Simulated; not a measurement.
# SrFe2As2 (I4/mmm): equation of state

An exercise on one series of results from a longer session: the logs are not shown, and one member is left open.

Computed with an electronic-structure code (DFT PBE, scalar-relativistic, plane waves, PAW, unless a step's input says otherwise).

Spin polarisation is switched off on purpose; where the compound carries moments, volume, stiffness and gap are then not the real material's.

## The structure to begin with

Symmetry: I4/mmm, No. 139, tetragonal system. Conventional cell: a = 3.963 Å, b = 3.963 Å, c = 11.619 Å, α = 90.00°, β = 90.00°, γ = 90.00°. Sr (site symmetry 4/mmm) is surrounded by 8 As at 3.28 Å and 8 Fe at 3.52 Å. Fe (site symmetry -4m2) has 4 As at 2.31 Å as nearest neighbours. As (site symmetry 4mm) is surrounded by 4 Fe at 2.31 Å and 4 Sr at 3.28 Å.

As a file:

```
Sr Fe As
1.0
     0.00000    2.80219    5.80971
     2.80199    0.00000    5.80971
     2.80199    2.80219    0.00000
Sr Fe As
1 2 2
Direct
  0.00000 0.00000 0.00000
  0.75000 0.75000 0.75000
  0.25000 0.25000 0.25000
  0.35277 0.35277 0.64723
  0.64723 0.64723 0.35277
```

This cell comes from an earlier session at PBE: 18.246 Å³/atom at 0.00 GPa, on a 10×10×10 mesh.

Volume factors to run: 0.980, 1.020, 0.960, 1.040.

The first run:

Contents of input.yaml:

```yaml
crystal:
  lattice:
    - [0.0, 2.7833859723, 5.7707172559]
    - [2.7831818507, 0.0, 5.7707172559]
    - [2.7831818507, 2.7833859723, 0.0]
  atoms:
    - { symbol: Sr, position: [0.0, 0.0, 0.0] }
    - { symbol: Fe, position: [0.75, 0.75, 0.75] }
    - { symbol: Fe, position: [0.25, 0.25, 0.25] }
    - { symbol: As, position: [0.3527685958, 0.3527685958, 0.6472314042] }
    - { symbol: As, position: [0.6472314042, 0.6472314042, 0.3527685958] }
basis:
  ecutwfc: 420
  ecutrho_ratio: 4
kpoints:
  mp_grid: { grid: [10, 10, 10] }
hamiltonian:
  xc: pbe
scf:
  occupations: { method: gaussian, width: 0.05 }
output:
  forces: true
  stress: true
  eigenvalues: true
relax:
  f_tol: 0.01
  max_steps: 40
  cell: { stress_tol: 0.1, fix: [volume] }
```

The run is started by

```sh
$ dft run input.yaml --threads 2 --pin off --max-ram 5120MiB --backend cpu --events-out ev --progress --plain --runs-dir out
```

Steps of the session up to this table: Scaling the volume by 0.980; Scaling the volume by 1.020; Volume × 0.960; Scaling the volume by 1.040.

One table of the session follows, with a row left open; its other results are not shown here.

It belongs to the step «Energy and pressure against volume». 

```
volume (Å³/atom)  energy (meV/atom)  pressure (GPa)
          17.517               7.00            3.18
          17.882                  ?               ?
          18.246               0.00            0.00
          18.611               1.63           -1.38
          18.976               6.25           -2.63
```

Q: Estimate the row for volume (Å³/atom) = 17.882 from the others.

Worked estimate for «energy (meV/atom)». A straight line through the neighbours (17.517, 7.00) and (18.246, 0.00) gives 7.00 + (0.00 − 7.00) × (17.882 − 17.517) / (18.246 − 17.517) = 3.50; a parabola fitted to 3 rows on both sides gives 1.79.

**Answer.** energy (meV/atom): 1.69; pressure (GPa): 1.53. In «energy (meV/atom)» the line misses by +1.81 and the parabola by +0.10.

To keep in mind: Warnings in the runs' records: structure snapped to symmetry.

Cost: 5 of the runs behind this (inputs of 5 atoms) needed 56 s to 2.3 min of wall time each (median 90 s), on 2 threads of Arm Neoverse V1. The hosts were shared with other jobs. The program was a development build.
